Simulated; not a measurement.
# LaSF: what disorder changes

All numbers are calculated (PBE, no spin polarisation, no spin-orbit coupling; PAW set soft_2, 420 eV), not measured. The crystal was solved on a k mesh of 6×6×4 points, the disordered cell on 2×2×2.

The crystal, relaxed (space group 129):

```cif
data_structure
_symmetry_space_group_name_H-M 'P4/nmm:1'
_symmetry_Int_Tables_number 129
_cell_length_a 4.0567
_cell_length_b 4.0567
_cell_length_c 7.0244
_cell_angle_alpha 90.000
_cell_angle_beta 90.000
_cell_angle_gamma 90.000
_cell_volume 115.60
loop_
_atom_site_label
_atom_site_type_symbol
_atom_site_symmetry_multiplicity
_atom_site_Wyckoff_symbol
_atom_site_fract_x
_atom_site_fract_y
_atom_site_fract_z
_atom_site_occupancy
La1 La 2 c 0.50000 0.00000 0.23168 1
S1 S 2 c 0.50000 0.00000 0.64944 1
F1 F 2 a 0.00000 0.00000 0.00000 1
```

27 atoms were packed at random into a cubic cell of 15 % more volume than the crystal, run there for 480 fs with a thermostat set to 2530 K, cooled for 480 fs (to 460 K at the end) and relaxed with the volume free. That is too short for the atoms to find their places (mean square shift in the hot run: La 0.8, S 0.9, F 2.2 Å²), so the result is one frozen random packing, not an equilibrated glass.

| neighbours | within (Å) | crystal, mean (range) | disordered, mean (range) | mean distance, crystal (Å) | mean distance, disordered (Å) |
| --- | --- | --- | --- | --- | --- |
| F around La | 3.38 | 4.0 | 2.6 (1 to 4) | 2.60 | 2.48 |
| S around La | 3.81 | 5.0 | 4.4 (3 to 6) | 2.98 | 3.00 |

The disordered cell lies 0.19 eV an atom above the crystal and takes 22 % more volume. That lies within a few per cent of the volume it was packed at and isn't the density of an equilibrated glass. Its gap on the mesh is 2.50 eV, against 1.49 eV in the crystal. Bader charges: La 1.91 to 2.12 e, S -1.29 to -1.19 e, F -0.80 to -0.76 e.

The disordered cell:

```
LaSF disordered
1.0
     8.5847    0.0000    0.0000
     0.0000    8.5847    0.0000
     0.0000    0.0000    8.5847
F La S
9 9 9
Direct
  0.0413 0.5770 0.4742
  0.7071 0.5184 0.0855
  0.0802 0.8384 0.6669
  0.4931 0.2263 0.0809
  0.8866 0.1580 0.7846
  0.0097 0.7383 0.1967
  0.0970 0.0084 0.9804
  0.8193 0.6313 0.7242
  0.4424 0.9427 0.6748
  0.5683 0.7256 0.1949
  0.3512 0.0561 0.9128
  0.5491 0.6803 0.6892
  0.7627 0.2498 0.0129
  0.9852 0.7695 0.9098
  0.1462 0.4978 0.2428
  0.0422 0.9508 0.4253
  0.9336 0.3756 0.6352
  0.4977 0.1561 0.4677
  0.4352 0.4996 0.4004
  0.0488 0.4359 0.9430
  0.3320 0.7051 0.9494
  0.5994 0.3433 0.7271
  0.2042 0.1848 0.6042
  0.6839 0.9172 0.9533
  0.7087 0.8767 0.4506
  0.9048 0.2446 0.3217
  0.3291 0.9521 0.2661
```

Caveats: relaxed at the zone centre alone, so forces of up to 0.2 eV/Å are left on the mesh used here; the cell was held cubic, which leaves uneven stresses of up to 1.2 GPa; one small cell; the crystal itself isn't shown to be the stable phase.

Wall time of the runs, where recorded: PBE cell relaxation (2 runs, 6 to 27 atoms), 7.3 to 37 s each; PBE single point (27 atoms), 46 s; PBE dynamics run (2 runs, 27 atoms), 6.2 min each. They ran on 8 threads of Arm Neoverse V1. Launch command: `dft run input.yaml --threads 8 --pin off --max-ram 14336MiB --backend cpu --events-out ev --progress --plain --runs-dir out`. The times give a sense of scale, and aren't a controlled comparison. The hosts were shared, and the program was a development build.
